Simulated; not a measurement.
Crystal: InP.

```
In P
1.0
     4.16811    0.00000    0.00000
    -2.08406    3.60969    0.00000
     0.00000    0.00000    6.83999
In P
2 2
Direct
  0.33333 0.66667 0.00020
  0.66667 0.33333 0.50020
  0.33333 0.66667 0.37480
  0.66667 0.33333 0.87480
```

Measurements of this composition are mostly on another form, of space group No. 216.

Base run:

```yaml
Program: an electronic-structure code
Functional: PBE
Potentials_or_basis: built-in PAW
Cutoff: 800 eV
Density_cutoff: 3200 eV
k_mesh: 7 × 7 × 4
Occupations: fermi-dirac, width 0.05 eV
Spin: no spin polarisation
```

Its results: band gap on the k mesh 0.66 eV, direct.

Task: The run is repeated on the same cell with these changes: functional from PBE to LDA; cutoff from 800 eV to 420 eV (not typed: the program's choice for these potentials); occupations from fermi-dirac, width 0.05 eV to fixed. What comes out?

Result: Band gap on the k mesh 0.42 eV, direct.

Caveats: odd divisions of the mesh miss points on the zone boundary, where band edges often lie, so the gap on the mesh can be too wide; spin-orbit coupling is left out, which moves the levels of the heavy elements.

Timing: of two timed runs behind this (inputs of 4 atoms), the shorter took 7.5 s of wall time and the longer 1.9 min, on 2 threads of Arm Neoverse V1. Of these: PBE single point, 7.5 s. The hosts were shared, and the program was a development build.
